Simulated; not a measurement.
The calculation used DFT PBE, scalar-relativistic, plane waves, PAW, and for the lanthanide a 4f-in-core norm-conserving potential. All cells share a 770 eV cutoff and Γ-centred k meshes spaced at most about 0.3 Å⁻¹ (2π included). No spin polarisation.

All energies are static (0 K, no zero-point motion).

Compare these two cells of RbErSe₂, each relaxed at this level.

A.

```xyz
4
Lattice="4.1806 0.0000 0.0000 -2.0903 3.6205 0.0000 0.0000 0.0000 8.1715" Properties=species:S:1:pos:R:3 pbc="T T T"
Rb    0.0000    0.0000    4.0857
Er    0.0000    0.0000    0.0000
Se    0.0000    2.4137    1.5705
Se    2.0903    1.2068    6.6010
```

B.

```xyz
4
Lattice="2.1027 1.2140 7.9814 -2.1027 1.2140 7.9814 0.0000 -2.4280 7.9814" Properties=species:S:1:pos:R:3 pbc="T T T"
Rb    0.0000    0.0000    0.0000
Er    0.0000    0.0000   11.9721
Se    0.0000    0.0000    5.5373
Se    0.0000    0.0000   18.4070
```

Question: Which form is favoured at zero pressure, and by what margin per atom?

Answer: B is lower, by 31 meV/atom. A has space group P-3m1 (No. 164), 30.9 Å³/atom and a gap of 2.06 eV on its mesh; B has Rb and Er ordered on rock salt sites, space group R-3m (No. 166), 30.6 Å³/atom and a gap of 1.99 eV. Counting Se atoms around Er and Rb (those within 1.25 times the shortest such distance or 1.15 times the sum of covalent radii, 1.27 where that leaves under three), A and B both have Rb 6, Er 6. Origin: A, invented; B, reached from a measured cell (COD), among other starts.

Kohn–Sham gaps at this level usually fall short of measured ones. Cells relaxed within their symmetry can be saddle points.

The lanthanide is trivalent by construction, without f bands, f moments or other valences.
